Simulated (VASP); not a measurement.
Input of a VASP 6.6.1 run:

Contents of INCAR:

```
PREC = Accurate
ENCUT = 520
EDIFF = 1E-6
ISMEAR = 0
SIGMA = 0.05
LREAL = False
LASPH = True
NELM = 80
ALGO = Fast
ISIF = 2
LWAVE = False
LCHARG = False
GGA = RP
```

The input KPOINTS:

```
Automatic mesh
0
Gamma
  8 8 4
```

POSCAR

```
AlAs
1.0
    4.0023940520      0.0000000000      0.0000000000
   -2.0011970260      3.4661749250      0.0000000000
    0.0000000000      0.0000000000      6.5778050000
As Al
2 2
Direct
    0.6666666667      0.3333333333      0.8753170000
    0.3333333333      0.6666666667      0.3753170000
    0.6666666667      0.3333333333      0.5006830000
    0.3333333333      0.6666666667      0.0006830000
```

Potentials or basis: VASP PAW PBE potentials, release 64 (As, Al).

The run is started by

```sh
$ cat potpaw_PBE.64/As/POTCAR potpaw_PBE.64/Al/POTCAR > POTCAR
$ mpirun -np 1 vasp_std > vasp.out
```

(1) Predict the largest force.

(2) Estimate the band gap on the k mesh.

## Answers

(1) 0.011 eV/Å.

(2) 1.83 eV, indirect (least direct gap 1.87 eV).

Caveat: the PAW data sets were made with another functional, which shifts forces and pressure a little.

Run time: the RPBE single point behind this (4 atoms in its input) took 16 s on one MPI rank of Intel Xeon 6975P-C (Granite Rapids). The host was shared with other jobs, which can slow a run.
